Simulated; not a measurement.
The system is GaP.

```
Ga P
1.0
     3.84172    0.00000    0.00000
    -1.92086    3.32703    0.00000
     0.00000    0.00000    6.33293
Ga P
2 2
Direct
  0.33333 0.66667 0.00005
  0.66667 0.33333 0.50005
  0.33333 0.66667 0.37395
  0.66667 0.33333 0.87395
```

Measurements of this composition are mostly on another form, of space group No. 216.

```yaml
Program: an electronic-structure code
Task: relaxation of cell and atoms
Functional: rPW86-PBE
Potentials_or_basis: built-in PAW
Cutoff: "420 eV (not typed: the program's choice for these potentials)"
k_mesh: 8 × 8 × 4
Occupations: fermi-dirac, width 0.05 eV
Spin: no spin polarisation
```

At the start: volume 20.24 Å³/atom.

Problem. Where does the relaxation end?

Solution. It ends after 5 steps and the volume is 21.57 Å³/atom (+6.6 %); space group P6_3mc (No. 186, to 0.05 Å).

Step by step:
| step | energy change (eV) | largest force (eV/Å) | volume (Å³) |
| --- | --- | --- | --- |
| 1 | 0.0000 | 0.0117 | 80.94 |
| 2 | -0.0717 | 0.0041 | 84.56 |
| 3 | -0.0789 | 0.0058 | 86.09 |
| 4 | -0.0789 | 0.0009 | 86.27 |
| 5 | -0.0805 | 0.0009 | 86.27 |

Final structure:
```
Ga P
1.0
     3.92356    0.00000    0.00000
    -1.96178    3.39790    0.00000
     0.00000    0.00000    6.47094
Ga P
2 2
Direct
  0.33333 0.66667 0.99999
  0.66667 0.33333 0.49999
  0.33333 0.66667 0.37401
  0.66667 0.33333 0.87401
```

Caveat: the plane-wave basis is chosen anew once the cell has moved, so the energies of steps on either side of that aren't comparable; the PAW data sets come from PBE, with cores solved anew for the run's functional, which leaves a small shift of forces and pressure.

The rPW86-PBE cell relaxation behind this (4 atoms in its input) took 13 s (wall time) on 2 threads of Arm Neoverse V1, with a peak memory of 0.35 GiB. The command was `dft run input.yaml --threads 2 --pin off --max-ram 5120MiB --backend cpu --events-out ev --progress --plain --runs-dir out`. The host was shared with other jobs. The program was a development build.
